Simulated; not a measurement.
Bulk crystal (InSe) after relaxation:

Space group C2/m (No. 12). a = 11.893 Å, b = 4.139 Å, c = 4.497 Å, α = 90.00°, β = 110.79°, γ = 90.00°
```tsv
atom	site	symmetry	x	y	z
In	4i	m	0.3849	0.5000	0.0193
Se	4i	m	0.1529	0.5000	0.6335
```

Miller indices refer to the conventional cell of C2/m (No. 12), a = 11.893 Å, b = 4.139 Å, c = 4.497 Å, α = 90.00°, β = 110.79°, γ = 90.00°. The bulk's gap is 0.52 eV.

The (100) slab of 10 planes, 13.3 Å thick with 15 Å of vacuum as cut; outer planes Se (top) and Se (bottom).

Computed with DFT PBE+D3(BJ), scalar-relativistic, plane waves, PAW. Cutoff 420 eV; k points 8×8×1 on the computed 10-atom cell (Γ-centred); Gaussian smearing, width 0.05 eV; no spin polarisation. The cell repeats along c with a dipole correction in the vacuum.

The slab isn't stoichiometric (In2Se3), so its surface energy depends on the chemical potentials and isn't given. This cut of an insulator is polar or leaves open shells, so the slab is metallic here; real surfaces compensate by reconstruction or adsorbates.

Results for the unrelaxed slab:

| Property | Result |
| --- | --- |
| Gap of the slab on the mesh | none (metal or semimetal) |
| Work function | 6.16 eV |

Spin polarisation was left out, and a magnetic state may lie lower. Gaps are read on the k points sampled, so a band crossing between them can be missed.

The reference crystal is a form of InSe, which isn't its usual structure.

Wall time of the runs, where recorded: PBE+D3(BJ) single point (10 atoms), 1.9 min on one thread of Intel Xeon Platinum 8259CL (Skylake/Cascade Lake); PBE+D3(BJ) cell relaxation (4 atoms), 5.2 min on one thread of Intel Xeon at 2.5 GHz (Skylake/Cascade Lake). This isn't a like-for-like benchmark. The hosts were shared with other jobs. The program was a development build.
